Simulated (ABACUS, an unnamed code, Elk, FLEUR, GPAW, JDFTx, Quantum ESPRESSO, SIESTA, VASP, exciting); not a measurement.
One calculation of KCl, 11 ways

```
K Cl
1.0
     0.00000    3.14647    3.14647
     3.14647    0.00000    3.14647
     3.14647    3.14647    0.00000
K Cl
1 1
Direct
  0.00000 0.00000 0.00000
  0.50000 0.50000 0.50000
```

Alike in all runs: task equation of state; functional PBE; k mesh 7 × 7 × 7; occupations fermi-dirac, width 0.05 eV; no spin polarisation; no spin-orbit coupling.

```csv
program and potentials,plane-wave cutoff (eV),notes,equilibrium volume (Å³/atom),bulk modulus (GPa)
"Quantum ESPRESSO, SSSP 1.3 efficiency PBE",816,-,32.47,16.3
"VASP, PBE PAW files Cl, K_sv, 520 eV",520,-,32.60,16.3
"exciting, all-electron LAPW+lo, shipped species files, valence relativity iora*",-,-,32.48,15.9
"FLEUR, all-electron, FLAPW",-,-,32.49,16.3
"JDFTx, PseudoDojo-SR-PBE-0.5-standard",1007,-,32.47,16.3
"SIESTA, files PseudoDojo sr-pbe-0.4.1-standard, DZP (energy shift 0.003 Ry; two zetas on semicore shells; d shell added on K)",-,atomic basis,32.41,16.2
"GPAW, GPAW PAW data sets (gpaw-data 1.2.1)",600,-,32.48,15.7
"unnamed code, all-electron LAPW, scalar-relativistic",-,-,32.49,16.2
"ABACUS, PseudoDojo NC SR 0.4.1 PBE standard, plane waves",1007,-,32.47,16.3
"Elk, all-electron APW+lo, large basis",-,-,?,?
"unnamed code, unnamed-code PAW (earlier soft set)",420,-,32.49,16.2
```

Estimate from the other rows what the run with Elk, all-electron APW+lo, large basis gave.

Equilibrium volume 32.50 Å³/atom; bulk modulus 16.1 GPa. The other rows, which needn't bracket it: equilibrium volume 32.41 to 32.60; bulk modulus 15.7 to 16.3.

Time and hardware (inputs of 2 atoms): PBE equation of state in the unnamed code (2 runs), 6.4 to 24 s each on one thread. The times give a sense of scale. The hosts were shared with other jobs. The unnamed code was a development build. The version of Quantum ESPRESSO was 7.5.
